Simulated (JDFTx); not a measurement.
**RbAu under changes of volume**

One of the cells (34.410 Å³/atom); the others are scaled copies at fixed shape and fractional positions:

```
Au Rb
1.0
     4.09800    0.00000    0.00000
     0.00000    4.09800    0.00000
     0.00000    0.00000    4.09800
Au Rb
1 1
Direct
  0.00000 0.00000 0.00000
  0.50000 0.50000 0.50000
```

| Item | Value |
| --- | --- |
| Program | JDFTx 1.7.0 (patched build) |
| Functional | PBEsol |
| Potentials or basis | PseudoDojo-SR-PBEsol-0.4.1-standard with smoothed tails |
| Cutoff | 1034 eV |
| Density cutoff | 8272 eV |
| k mesh | 7 × 7 × 7 |
| Occupations | fermi-dirac, width 0.05 eV |
| Spin | no spin polarisation |

```csv
volume (Å³/atom),energy over the lowest point (meV/atom),pressure (GPa),gap on the mesh (eV)
32.345,0.00,0.1,1.01
33.034,?,?,?
33.722,2.06,-0.5,1.04
34.410,4.95,-0.8,1.05
35.098,8.88,-1.0,1.07
35.786,13.73,-1.2,1.08
36.475,19.38,-1.4,1.10
```

**Question.** What does the run at 33.034 Å³/atom give?

**Answer.** Energy over the lowest point 0.36 meV/atom; pressure -0.2 GPa; gap on the mesh 1.02 eV.

Worked out: A Birch-Murnaghan fit of order 3 (a polynomial in V^(-2/3)) to the other rows has its minimum at 32.52 Å³/atom with B0 = V·E''(V) = 16.4 GPa and B' = 5.1. It gives 0.35 meV/atom at 33.034 Å³/atom, against the run's 0.36, and -dE/dV = -0.2 GPa, against -0.2. A straight line through the other rows of the gap, of slope 0.734 eV per unit of ln V, gives 1.02 eV, against the run's 1.02.

Energies are extrapolated to zero smearing.

Caveats: spin-orbit coupling is left out, which moves the levels of the heavy elements; an odd mesh through Γ misses points on the zone boundary, where band edges often lie.

Run times: 7 timed runs behind this (PBEsol equation of state; inputs of 2 atoms) took 1.8 to 2.1 min of wall time each (median 1.9 min), on one thread of Arm Neoverse V1. Launch command: `jdftx -c 1 -i RbAu.in -o RbAu.out`. The hosts were shared with other jobs.
